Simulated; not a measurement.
# TaRu (101): surface energy and levels, part 2 of 2

The task, for TaRu: compute energy, relaxation and work function or band edges of the (101) face.

DFT PBE, scalar-relativistic, plane waves, PAW. Earlier steps stand in the parts before.

## (5) All atoms of the slab relaxed

Input file input.yaml:

```yaml
crystal:
  lattice:
    - [3.0563393341, 0.0, 0.0]
    - [0.0, 4.5886137094, 0.0]
    - [0.0, 0.0, 24.1187591333]
  atoms:
    - { symbol: Ta, position: [0.5, 0.9436496515, 0.3109612712] }
    - { symbol: Ru, position: [0.0, 0.4436496515, 0.3109612712] }
    - { symbol: Ta, position: [0.5, 0.387299303, 0.4054806356] }
    - { symbol: Ru, position: [0.0, 0.887299303, 0.4054806356] }
    - { symbol: Ta, position: [0.5, 0.8309489545, 0.5] }
    - { symbol: Ru, position: [0.0, 0.3309489545, 0.5] }
    - { symbol: Ta, position: [0.5, 0.2745986061, 0.5945193644] }
    - { symbol: Ru, position: [0.0, 0.7745986061, 0.5945193644] }
    - { symbol: Ta, position: [0.5, 0.7182482576, 0.6890387288] }
    - { symbol: Ru, position: [0.0, 0.2182482576, 0.6890387288] }
basis:
  ecutwfc: 420
kpoints:
  mp_grid: { grid: [11, 8, 1] }
hamiltonian:
  xc: pbe
scf:
  occupations: { method: gaussian, width: 0.1 }
output:
  forces: true
  eigenvalues: true
  write_density: true
  write_potential: true
  elf: true
  volumetric_format: npy
relax:
  adjacent_minimum: "off"
  f_tol: 0.02
  max_steps: 60
efield:
  axis: 3
  dipole_correction: true
  ramp_width: 0.04
```

The run is started by

```console
$ dft run input.yaml --threads 4 --pin off --max-ram 9216MiB --backend cpu --events-out ev --progress --plain --runs-dir out
```

The program printed:

```text
Warning: RAYON_NUM_THREADS=4 ignored (pool sized by the plan → 4); use --threads N
Engine: dft, x86_64-unknown-linux-gnu
Pseudopotentials: kind: paw
Pseudopotential: Ta, paw, valence charge 13, recommended cutoff 420 eV (normal), Ta.paw
Pseudopotential: Ru, paw, valence charge 16, recommended cutoff 420 eV (normal), Ru.paw
Functional definition: PBE
  parameter kappa = 0.804
  parameter beta = 0.06672455060314922
  exchange = pbe_x(kappa = kappa, mu = beta*pi^2/3)
  correlation = pbe_c(beta = beta)
Crystal: 10 atoms, lattice volume = 338.250 Å³
Basis set: ecut = 420 eV, 6605 PW (Γ), exchange–correlation on 48×64×324 points (8 copies of the dense FFT grid, shifted against one another)
Bands: 87, of which v1, the nominal top of the filled ones, is band 73 counted from 1 (72 counted from 0)
Symmetry: 2 space group operations
k-points: 30 of 88 (time reversal used)
Non-local potential: Ta, projectors of the file, l = 0: 3, l = 1: 2, l = 2: 2, l = 3: 1
Non-local potential: Ru, projectors of the file, l = 0: 3, l = 1: 2, l = 2: 2, l = 3: 1
PAW form: soft (Blöchl's): semilocal exchange-correlation on the pseudo side does not see the compensation charge
PAW one-centre angular grid: Ta, 590 points (default); XC on 64 Gauss nodes
PAW one-centre angular grid: Ru, 590 points (default); XC on 64 Gauss nodes
Initial density: superposition of atomic densities (neutral atoms: chi_scale 0, normalization atom), corrected by the library's trained network
Initial wavefunctions: pseudopotential atomic-orbital guess
Functional: x = pbe(κ = 0.804, μ = 0.2195149727645171), c = pbe(β = 0.06672455060314922)
SCF iter   1: F=—  HF=-79053.694229 eV  |F-HF|=—  |Δ(HF+E_count)|=         —  Δρ=4.30e-3  dr2=1.21e-1  ethr=1.77e-3  p=0.000 e·Å  D=7.34e-13 V/Å  ΔV_dip=-0.00 eV  dr2_dipole=1.94e-7  V_vac-E_F(+/−)=4.66/4.66 eV  ⟨swp⟩=8.0  Hψ=12172  notcnv=0
efield: sawtooth ramp at fractional position 0.9800 (placed from the atoms, in the widest stretch of the axis that holds none; the zero of the levels goes with the place), width 0.0400; the density the first Hamiltonian is built on has a dipole p = 0.000 e·Å; the dipole correction subtracts the counter field D = 7.34e-13 V/Å, which shifts the + side's vacuum level by -0.00 eV against the − side's; the planar-averaged density in the ramp window peaks in size at 2.4e-5 e/Å³
preconditioner: auto → LDOS  [metal: Δε(μ)=0.010 eV  Ē_g=4.179 eV  σ=0.100 eV  W_gap=0.05  n_scr=66 (ndim 8)  ℏωp=16.3 eV  f_vac=0.464  D(μ)=11.09/eV (n_scr^D=70)  β→1.0]
SCF iter   2: F=—  HF=-79053.689080 eV  |F-HF|=—  |Δ(HF+E_count)|=   5.15e-3  Δρ=1.87e-3  dr2=9.72e-3  ethr=8.34e-5  p=0.000 e·Å  D=3.16e-5 V/Å  ΔV_dip=-0.00 eV  dr2_dipole=2.68e-7  V_vac-E_F(+/−)=4.77/4.77 eV  ⟨swp⟩=2.2  Hψ=4116  notcnv=0  defer=2
SCF iter   3: F=—  HF=-79053.688863 eV  |F-HF|=—  |Δ(HF+E_count)|=   2.17e-4  Δρ=7.86e-4  dr2=3.44e-3  ethr=6.70e-6  p=-0.000 e·Å  D=-2.24e-5 V/Å  ΔV_dip=0.00 eV  dr2_dipole=6.28e-8  V_vac-E_F(+/−)=4.76/4.76 eV  ⟨swp⟩=2.8  Hψ=4898  notcnv=0  defer=2
SCF iter   4: F=—  HF=-79053.688530 eV  |F-HF|=—  |Δ(HF+E_count)|=   3.33e-4  Δρ=2.91e-4  dr2=4.14e-4  ethr=2.37e-6  p=0.000 e·Å  D=1.32e-6 V/Å  ΔV_dip=-0.00 eV  dr2_dipole=8.37e-9  V_vac-E_F(+/−)=4.77/4.77 eV  ⟨swp⟩=2.3  Hψ=3738  notcnv=0  defer=2
SCF iter   5: F=—  HF=-79053.688489 eV  |F-HF|=—  |Δ(HF+E_count)|=   4.05e-5  Δρ=7.82e-5  dr2=4.73e-5  ethr=2.85e-7  p=-0.000 e·Å  D=-6.82e-6 V/Å  ΔV_dip=0.00 eV  dr2_dipole=1.97e-9  V_vac-E_F(+/−)=4.77/4.77 eV  ⟨swp⟩=2.1  Hψ=3451  notcnv=0  defer=2
SCF iter   6: F=-79053.688487 eV  HF=-79053.688492 eV  |F-HF|=4.04e-6  |Δ(HF+E_count)|=   2.44e-6  Δρ=3.14e-5  dr2=7.31e-6  ethr=6.90e-9  p=0.000 e·Å  D=9.61e-7 V/Å  ΔV_dip=-0.00 eV  dr2_dipole=2.89e-10  V_vac-E_F(+/−)=4.77/4.77 eV  ⟨swp⟩=21.3  Hψ=29909  notcnv=0
SCF 1 converged in 6 iterations: F = -79053.688487 eV  dr2 = 7.31e-6
  Residual-converged pass: ⟨swp⟩=1.0  Hψ=2731  notcnv=0  max |occ|·‖R‖ = 7.0e-9 eV (tolerance 1.0e-8 eV)  dr2=7.31e-6  dr2_onsite=1.31e-7  max |Δocc| = 8.4e-11
relax step   1: F+E_penalty+E_count = -79053.68848748 eV  Δ(F+E_penalty+E_count) = +0.000e0 eV  max|allowed force component| = 1.362e0 eV/Å  Δτ_max = 0.0000 Å  (6 SCF iters, dr2 threshold 1.00e-5 eV, accepted)
[... 12 lines left out ...]
relax step   2: F+E_penalty+E_count = -79054.08786791 eV  Δ(F+E_penalty+E_count) = -3.994e-1 eV  max|allowed force component| = 7.577e-1 eV/Å  Δτ_max = 0.1948 Å  (6 SCF iters, dr2 threshold 1.00e-4 eV, accepted)
[... 11 lines left out ...]
relax step   3: F+E_penalty+E_count = -79054.22653642 eV  Δ(F+E_penalty+E_count) = -1.387e-1 eV  max|allowed force component| = 4.266e-1 eV/Å  Δτ_max = 0.1946 Å  (7 SCF iters, dr2 threshold 3.59e-5 eV, accepted)
[... 10 lines left out ...]
relax step   4: F+E_penalty+E_count = -79054.26798476 eV  Δ(F+E_penalty+E_count) = -4.145e-2 eV  max|allowed force component| = 2.399e-1 eV/Å  Δτ_max = 0.1322 Å  (6 SCF iters, dr2 threshold 5.63e-5 eV, accepted)
[... 10 lines left out ...]
relax step   5: F+E_penalty+E_count = -79054.27916566 eV  Δ(F+E_penalty+E_count) = -1.118e-2 eV  max|allowed force component| = 1.819e-2 eV/Å  Δτ_max = 0.0318 Å  (6 SCF iters, dr2 threshold 1.82e-5 eV, accepted)
[... 8 lines left out ...]
relax step   6: F+E_penalty+E_count = -79054.27916729 eV  Δ(F+E_penalty+E_count) = -1.630e-6 eV  max|allowed force component| = 1.842e-2 eV/Å  Δτ_max = 0.0000 Å  (4 SCF iters, accepted)
WARN: The output density's exchange-correlation potential varies sharply where the density is thin. Do not read a vacuum level from v_tot or v_xc, or from such a field of the output density. On a cell that repeats whose density bears no net charge and no dipole along the vacuum's axis use v_es (v_loc + v_h of the components); under efield.dipole_correction with no amplitude use v_es + v_field, which holds any external_charges[].barrier, or the levels of the report's work_function block, which leave it out; under a non-zero efield.amplitude the vacuum is tilted and has no level; on a cell that repeats and bears such a dipole with no correction it is tilted too, and efield.dipole_correction with no amplitude gives each side of its ramp a level where efield: is served; in a cell that repeats whose density bears a net charge (total_charge, or a fill off its count) it is curved and has none; of a slab under crystal.periodic whose density bears no net charge use v_es, which has a level on each side, short of where the two are joined; of another it falls or rises all the way out and has none; of a slab beside external_charges read slab_vacuum_level instead, which it has where they leave it neutral. The grid or the basis barely resolves most such structure, and the values can differ between equally converged runs; as a rule a tighter scf.convergence.dr2_threshold does not remove it. Where the density itself ripples (under the LDA too) a higher basis.ecutwfc lessens it. The files hold the spikes' plane waves up to the density's cutoff. Files: v_tot_of_output_density and the like, and their columns of v_z.tsv (output.write_potential); v_xc_of_output_density and the like, and their columns of v_comp_z.tsv (output.write_potential_components). Measured: with its Gaussian average of σ = 0.25 Å subtracted twice, the exchange-correlation potential is over 0.1 eV at 282 of the grid points where the equally averaged density (valence and model cores) is under 1e-3 e/Å³, and 0.312 eV at the most among them, at an averaged density of 5.5e-8 e/Å³. The input density's (outcome.potential() and, of a run that writes arrays, v_tot and v_xc) is over 0.1 eV, so measured, at 69 points of its own thin density, 0.137 eV at the most. See output.write_potential in the manual, Limitations
SCF converged after 4 iterations
Free energy (F): -79054.279167 eV
Harris-Foulkes:  -79054.279167 eV  (|F-HF|=1.14e-8)
Internal energy: -79054.236017 eV  (E = F + TS)
E sigma→0 (E₀):  -79054.257592 eV
Entropy (-TS):   -0.043150 eV (-4.315 meV/atom)
Fermi energy:    7.688379 eV
Dipole field:    D = -0.000008 V/Å  (p = -0.000016 e·Å, saw-weighted, corrected)
Work function:   Φ+ = 4.4685 eV   Φ− = 4.4683 eV
Levels:          The Fermi level and band energies are counted from a zero that moves with the ramp; work functions are not
--- Per-component energies (eV) ---
  E_band       = -2833.302648
  E_kinetic    = 4390.670078
  E_local      = -168463.443417  (includes V_loc(G=0)·N_el)
  E_nonlocal   = 1787.602202
  E_hartree    = 81667.021434
  E_xc         = -2039.977758
  E_vxc        = -2209.244903  (∫ρ·V_xc dr)
  E_paw        = -59286.217768  (= ΣΔE_a)
  E_vpaw       = -1672.922748  (= ΣTr[D̂ρ^β])
  E_aug_tail   = -0.000127  (compensation charges beyond the density's cutoff)
  E_efield     = 0.000000  (sawtooth field / dipole correction)
  E_vefield    = 0.000000  (∫n·V_field dr)
  E_ewald      = 62890.109339
  E_smearing   = -0.043150  (= −TS)
  E_closure    = 0.000000  (closes the sum)
  Σ components = -79054.279167   (vs F -79054.279167, Δ=0.00e0)
--- Forces (eV/Å), atoms counted from 1 ---
  atom   1  Ta     0.00000000    -0.00140050     0.01422886
  atom   2  Ru     0.00000000    -0.00004881    -0.00573699
  atom   3  Ta     0.00000000     0.00150379    -0.01841958
  atom   4  Ru     0.00000000     0.00168475     0.00121545
  atom   5  Ta     0.00000000    -0.00195951    -0.00129747
  atom   6  Ru     0.00000000    -0.00054787     0.00393900
  atom   7  Ta     0.00000000     0.00006080     0.01822776
  atom   8  Ru     0.00000000    -0.00062516    -0.00480040
  atom   9  Ta     0.00000000     0.00037349    -0.01232944
  atom  10  Ru     0.00000000     0.00095818     0.00496376
  max |Σ_I F_I| component: 9.05e-6 eV/Å
--- Band table (eV; the first three rows and the last of 30) ---
  k-point 0: bands = ["-65.2939", "-65.2924", "-65.2555", "-64.8444", "-64.8438", "-60.8974", "-60.8971", "-60.7333", "-60.7253", "-60.7183", "-35.3620", "-35.3242", "-35.3166", "-35.3051", "-35.2712", "-35.2653", "-35.2633", "-35.2585", "-35.2152", "-34.8999", "-34.8994", "-34.8478", "-34.8472", "-34.7993", "-34.7987", "-27.5269", "-27.5265", "-27.3600", "-27.3144", "-27.2982", "-27.2472", "-27.2256", "-27.2094", "-27.1789", "-27.0955", "-27.0420", "-27.0405", "-27.0294", "-27.0290", "-26.9863", "-0.5897", "0.3297", "1.4718", "1.7763", "1.9194", "2.1526", "2.2188", "2.2933", "2.5306", "2.8715", "2.9776", "3.2349", "4.1308", "4.3764", "4.5095", "4.6187", "5.1103", "5.1586", "5.1959", "5.4711", "5.7467", "5.7543", "5.7621", "5.7777", "6.0114", "6.0523", "6.3974", "6.4215", "6.7264", "7.2756", "7.7817", "7.8034", "7.9772", "8.0520", "8.1546", "8.3369", "8.3992", "8.4310", "8.6764", "8.7713", "9.0748", "9.1849", "9.2557", "9.2969", "9.6942", "9.9541", "9.9616"]
[... 3 lines left out ...]
--- Relaxed structure (6 steps of the walk, 6 accepted, 0 SCFs on fresh bases) ---
  F+E_penalty+E_count = -79054.27916729 eV   max|allowed force component| = 1.842e-2 eV/Å
  atoms:
    - { symbol: Ta, position: [0.5, 0.8764974624970598, 0.3102060147653028] }
    - { symbol: Ru, position: [0.0, 0.3792444793708439, 0.31873174190860315] }
    - { symbol: Ta, position: [0.5, 0.37752801995197516, 0.4053884463484967] }
    - { symbol: Ru, position: [0.0, 0.883878824991907, 0.40300748101476946] }
    - { symbol: Ta, position: [0.5, 0.8308333031219385, 0.4999906887856267] }
    - { symbol: Ru, position: [0.0, 0.33078659838559926, 0.5000177320785518] }
    - { symbol: Ta, position: [0.5, 0.2844090908743418, 0.5946230686705192] }
    - { symbol: Ru, position: [0.0, 0.7781105645958991, 0.5969765716286437] }
    - { symbol: Ta, position: [0.5, 0.7854748445375029, 0.689786973140559] }
    - { symbol: Ru, position: [0.0, 0.2827263570729325, 0.6812712816589276] }
```

Run time: 2.3 min. Hardware: 4 threads of AMD EPYC 7B13 (Zen 3), shared host; peak memory 1.4 GiB.

The steps of the relaxation:

```csv
step,energy from step 1 (eV/cell),largest force component (eV/Å)
1,0.0000,1.3618
2,-0.3994,0.7577
3,-0.5380,0.4266
4,-0.5795,0.2399
5,-0.5907,0.0182
6,-0.5907,0.0184
```

Step 1 is the start.

This gives work function 4.47 eV.

Plane-averaged electrostatic potential energy of an electron across the slab, counted from the Fermi level:

z (Å), V (eV) and a bar:
```
     1.49       4.47 ##############################
     1.79       4.47 ##############################
     2.38       4.47 ##############################
     2.68       4.47 ##############################
     3.28       4.47 ##############################
     3.57       4.46 ##############################
     4.17       4.45 ##############################
     4.47       4.43 ##############################
     5.06       4.31 ##############################
     5.36       4.15 ##############################
     5.66       3.81 #############################
     6.25       1.75 ###########################
     6.55      -1.12 ########################
     7.15     -15.16 #########
     7.44     -22.44 ##
     8.04     -15.87 #########
     8.34      -7.26 ##################
     8.93      -5.55 ###################
     9.23     -13.81 ###########
     9.83     -24.12 
    10.12     -18.03 ######
    10.42      -8.78 ################
    11.02      -2.24 #######################
    11.31      -6.91 ##################
    11.91     -23.29 #
    12.21     -23.30 #
    12.80      -6.92 ##################
    13.10      -2.25 #######################
    13.70      -8.78 ################
    13.99     -18.04 ######
    14.29     -24.12 
    14.89     -13.81 ###########
    15.19      -5.55 ###################
    15.78      -7.26 ##################
    16.08     -15.88 #########
    16.67     -22.44 ##
    16.97     -15.16 #########
    17.57      -1.12 ########################
    17.87       1.75 ###########################
    18.46       3.81 #############################
    18.76       4.15 ##############################
    19.06       4.31 ##############################
    19.65       4.43 ##############################
    19.95       4.45 ##############################
    20.55       4.46 ##############################
    20.84       4.47 ##############################
    21.44       4.47 ##############################
    21.74       4.47 ##############################
    22.33       4.47 ##############################
    22.63       4.47 ##############################
```

Density in a lattice plane of the grid's cell (edges 3.06 and 24.12 Å, at 0.283 of the third edge), which holds Ta and Ru.

Ten even steps from ' ' (0.00 e/Å³) to '@' (9.39 e/Å³):
```
            
            
            
            
            
##--      --
::..      ..
    --==--  
            
@@++      ++
            
    ::==::  
..          
==..      ..
            
            
            
            
            
            
```
Columns run along the first of these edges and rows up along the second, over one cell in 6 and 20 even steps from the bottom left corner. Atoms in the plane (fractional): Ta at (0.50, 0.59), Ru at (0.00, 0.68).

ELF in the same plane.

Values, 12 rows by 6 columns:
```
0.00 0.00 0.00 0.00 0.00 0.00
0.01 0.01 0.01 0.01 0.01 0.01
0.13 0.15 0.19 0.21 0.19 0.15
0.55 0.62 0.25 0.41 0.25 0.62
0.30 0.19 0.71 0.33 0.71 0.19
0.41 0.64 0.21 0.39 0.21 0.64
0.39 0.19 0.64 0.65 0.64 0.19
0.62 0.53 0.27 0.43 0.27 0.53
0.19 0.22 0.24 0.24 0.24 0.22
0.01 0.01 0.01 0.01 0.01 0.01
0.00 0.00 0.00 0.00 0.00 0.00
0.00 0.00 0.00 0.00 0.00 0.00
```
Columns run along the first of these edges and rows up along the second, over one cell in 6 and 12 even steps from the bottom left corner. Atoms in the plane (fractional): Ta at (0.50, 0.59), Ru at (0.00, 0.68).

Both are smooth fields of the valence electrons: close to the nuclei they are not physical.

Outside the cores ELF peaks at 0.70 outside the outer layer, 1.9 Å from Ru; 0.48 between the atoms, 1.7 Å from Ta.

## (6) What the (101) slab gives

The surface energy is (E_slab − N·E_bulk) / 2A, with N = 10 atoms and A = 14.02 Å².

|  | as cut | relaxed |
| --- | --- | --- |
| surface energy, mean of both faces | 2.35 J/m² | 2.01 J/m² |
| work function | 4.77 eV | 4.47 eV |
| dipole along +c (e·Å/cell) | 0.000 | 0.000 |

How the layers moved (bottom to top):

| plane | atoms | spacing to the next, as cut (Å) | relaxed (Å) | change (%) | rumpling (Å) |
| --- | --- | --- | --- | --- | --- |
| 1 | TaRu | 2.280 | 2.164 | -5.1 | 0.206 |
| 2 | TaRu | 2.280 | 2.311 | +1.4 | 0.057 |
| 3 | TaRu | 2.280 | 2.310 | +1.4 | 0.001 |
| 4 | TaRu | 2.280 | 2.164 | -5.1 | 0.057 |
| 5 | TaRu |  |  |  | 0.205 |

## (7) What came out

What follows sums up all 2 parts.

```
                                   quantity      value
surface energy, (101), cut with TaRu on top  2.01 J/m²
 work function, (101), cut with TaRu on top    4.47 eV
```

On (101) the top spacing contracts by 5.1 %, and relaxation gains 0.341 J/m² a face. The top plane rumples by 0.21 Å. The runs treat Ta without spin-orbit coupling.
